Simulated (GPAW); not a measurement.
Runs of GPAW 26.7.0 on Cu3N. Symmetry: Pm-3m, No. 221, cubic system. Conventional cell: a = 3.807 Å, b = 3.807 Å, c = 3.807 Å, α = 90.00°, β = 90.00°, γ = 90.00°. Cu (site symmetry 4/mmm) is surrounded by 2 N at 1.90 Å. N (site symmetry m-3m) has 6 Cu at 1.90 Å as nearest neighbours. 

```tsv
task	level	potentials or basis	band path	band points	gap on the mesh (eV)	V0 of scaled cells (Å³/atom)	B0 (GPa)
equation of state	PBEsol+D3	PAW data sets generated in the run's folder for this functional, pw	-	-	-	(a)	137
equation of state	PBE+D4	GPAW PAW data sets (gpaw-data 1.2.1), pw	-	-	-	(b)	123
band structure	GLLB-SC	the program's PAW data sets (release 1.2.1) made for this functional, pw	GXMGRX,MR	60	1.51	-	-
band structure	PBE	GPAW PAW data sets (gpaw-data 1.2.1), pw	GXMGRX,MR	80	0.18	-	-
```

Alike in all rows: no spin polarisation; cell as given; k mesh 6 × 6 × 6; cutoff (eV) 800; smearing fermi-dirac 0.05 eV.

**Question.** Fill in the values left out.

**Answer.** (a) 13.30; (b) 13.83.

Caveats: with these Cu and Au data sets, volumes or pressures lay over 1.5 % or 2 GPa off other programs in two to four cells of ten (some runs); the run has no spin polarisation (some runs); the GLLB-SC gap is the Kohn-Sham gap of the path plus the derivative discontinuity (some runs); a model potential gives levels but no total energy (some runs).

A k mesh can miss the band edges.

Wall-clock times with 4 atoms in the input: GLLB-SC band structure, 40 s; PBE band structure, 55 s; PBEsol+D3 equation of state, 2 min; PBE+D4 equation of state, 2.1 min. They ran on one thread of AMD EPYC 9R45 (Zen 5). Each time covers all that its run computed. The hosts were shared, so the times are rough.
